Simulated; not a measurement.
# Relaxing ZrMo2

These are results of DFT PBE, scalar-relativistic, plane waves, PAW, not measurements.

The start is a database structure of ZrMo2, space group Fd-3m (No. 227).

Input of the last, converged step (default PAW datasets):

```yaml
crystal:
  lattice:
    - [0.0, 3.8020803034, 3.8020803034]
    - [3.8020803034, 0.0, 3.8020803034]
    - [3.8020803034, 3.8020803034, 0.0]
  atoms:
    - { symbol: Zr, position: [0.25, 0.25, 0.25] }
    - { symbol: Zr, position: [0.0, 0.0, 0.0] }
    - { symbol: Mo, position: [0.625, 0.125, 0.625] }
    - { symbol: Mo, position: [0.625, 0.625, 0.125] }
    - { symbol: Mo, position: [0.125, 0.625, 0.625] }
    - { symbol: Mo, position: [0.625, 0.625, 0.625] }
basis:
  ecutwfc: 420
kpoints:
  mp_grid: { grid: [8, 8, 8] }
hamiltonian:
  xc: pbe
scf:
  occupations: { method: gaussian, width: 0.1 }
output:
  forces: true
  stress: true
  eigenvalues: true
relax:
  adjacent_minimum: "off"
  f_tol: 0.01
  max_steps: 80
  cell: { stress_tol: 0.05 }
```

Launched as:

```bash
dft run input.yaml --threads 1 --pin off --max-ram 2560MiB --backend cpu --events-out ev --progress --plain --runs-dir out
```

Time: 43 s on 1 thread of Arm Neoverse V1 (shared host), peak memory 0.44 GiB.

The program printed at the end:

```
SCF converged after 7 iterations
Free energy (F): -28192.602741 eV
Harris-Foulkes:  -28192.602741 eV  (|F-HF|=7.28e-12)
Internal energy: -28192.592539 eV  (E = F + TS)
E sigma→0 (E₀):  -28192.597640 eV
Entropy (-TS):   -0.010202 eV (-1.700 meV/atom)
Fermi energy:    17.475216 eV
--- Per-component energies (eV) ---
  E_band       = -501.176542
  E_kinetic    = 2427.162801
  E_local      = -4962.480017  (includes V_loc(G=0)·N_el)
  E_nonlocal   = 730.799829
  E_hartree    = 1668.565201
  E_xc         = -1056.763963
  E_vxc        = -1297.123736  (∫ρ·V_xc dr)
  E_paw        = -18712.920700  (= ΣΔE_a)
  E_vpaw       = -736.666042  (= ΣTr[D̂ρ^β])
  E_aug_tail   = 0.000221  (compensation charges beyond the density's cutoff)
  E_ewald      = -8286.955911
  E_smearing   = -0.010202  (= −TS)
  E_closure    = 0.000000  (closes the sum)
  Σ components = -28192.602741   (vs F -28192.602741, Δ=0.00e0)
--- Forces (eV/Å), atoms counted from 1 ---
  atom   1  Zr     0.00000000     0.00000000     0.00000000
  atom   2  Zr     0.00000000     0.00000000     0.00000000
  atom   3  Mo     0.00000000     0.00000000     0.00000000
  atom   4  Mo     0.00000000     0.00000000     0.00000000
  atom   5  Mo     0.00000000     0.00000000     0.00000000
  atom   6  Mo     0.00000000     0.00000000     0.00000000
  max |Σ_I F_I| component: 4.63e-18 eV/Å
--- Stress (GPa, compression-positive) ---
       -0.001780       0.000000       0.000000
        0.000000      -0.001780       0.000000
        0.000000       0.000000      -0.001780
  P = ⅓ Tr σ = -0.0018 GPa (-0.018 kbar)
--- Relaxed structure (3 steps of the walk, 2 accepted, 1 SCFs on fresh bases) ---
  F+E_penalty+E_count = -28192.60274092 eV   max|allowed force component| = 2.005e-17 eV/Å   (the final SCF, on the basis selected at the relaxed cell)
  cell:  # Å, volume = 110.1176 Å³
    - [0.000000, 3.804307, 3.804307]
    - [3.804307, 0.000000, 3.804307]
    - [3.804307, 3.804307, 0.000000]
  atoms:
    - { symbol: Zr, position: [0.25, 0.25, 0.25] }
    - { symbol: Zr, position: [0.000000, 0.000000, 0.000000] }
    - { symbol: Mo, position: [0.625, 0.125, 0.625] }
    - { symbol: Mo, position: [0.625, 0.625, 0.125] }
    - { symbol: Mo, position: [0.125, 0.625, 0.625] }
    - { symbol: Mo, position: [0.625, 0.625, 0.625] }
```

Total energies depend on the potentials used, so only differences within one code and one set of settings carry meaning.

The result has space group Fd-3m (No. 227). Zr has 12 Mo at 3.15 Å and 4 Zr at 3.29 Å; around Mo lie 6 Mo at 2.69 Å and 6 Zr at 3.15 Å.

Against the elements it lies at -0.14 eV/atom. Formation energies are uncorrected and refer to the elements' standard structures at the same level.

The k mesh leaves about 4 meV/atom of noise in metals.

Symmetry constrained the relaxation, so the result can be a saddle point.